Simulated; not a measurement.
**Computed properties of Mg₃ZnO₄ (R-3m)**

All numbers come from an electronic-structure code. No spin polarisation and no zero-point or thermal motion.

Structure: Mg₃ZnO₄ (R-3m) from a database structure, at its r2SCAN minimum. Space group R-3m (No. 166), trigonal; a = 2.986 Å, c = 29.206 Å in the conventional setting, 9.40 Å³ an atom. Mg is surrounded by 6 O at 2.09–2.11 Å; Mg is surrounded by 6 O at 2.11 Å; Zn is surrounded by 6 O at 2.13 Å; O is surrounded by 6 Mg at 2.11 Å; O is surrounded by 3 Mg at 2.09 Å and 3 Zn at 2.13 Å.

Relaxed lattice by functional, symmetry kept:
```
functional  k mesh  a (Å)   c (Å)  volume (Å³/atom)
       PBE   8×8×8  3.024  29.565              9.76
    r2SCAN   8×8×8  2.986  29.206              9.40
    PBEsol   8×8×8  2.992  29.225              9.44
```

Band edges at fixed r2SCAN geometry:
```json
{"level": "PBE", "k mesh": "10×10×10", "gap (eV)": "3.39", "kind": "indirect", "edges": "T → Γ", "least direct gap (eV)": "3.41", "rough cost": "27 core-seconds"}
{"level": "r2SCAN", "k mesh": "10×10×10", "gap (eV)": "4.12", "kind": "indirect", "edges": "T → Γ", "least direct gap (eV)": "4.14", "rough cost": "50 core-seconds"}
{"level": "HSE06", "k mesh": "6×6×6", "gap (eV)": "5.19", "kind": "indirect", "edges": "T → Γ", "least direct gap (eV)": "5.23", "rough cost": "10 core-minutes"}
{"level": "PBE0", "k mesh": "6×6×6", "gap (eV)": "5.93", "kind": "indirect", "edges": "T → Γ", "least direct gap (eV)": "5.96", "rough cost": "10 core-minutes"}
```
PBE: smearing of 0.02 eV; the others have fixed occupations.
Wave cutoffs: 420 eV, 500 eV (r2SCAN).
Costs come from shared machines and give only the order; PBE's includes the band path. The runs had 4 threads of Arm Neoverse V2, with other jobs on the host.

With HSE06 the valence top lies at T and the conduction bottom at Γ, 5.19 eV higher; the smallest vertical gap, at Γ, is 5.23 eV.

r2SCAN covers 41 % of the step from PBE to HSE06, while HSE06 needs about 12 times r2SCAN's cost (on a coarser mesh). Direct and least gap lie within 0.04 eV at some levels, so the kind of gap isn't settled.
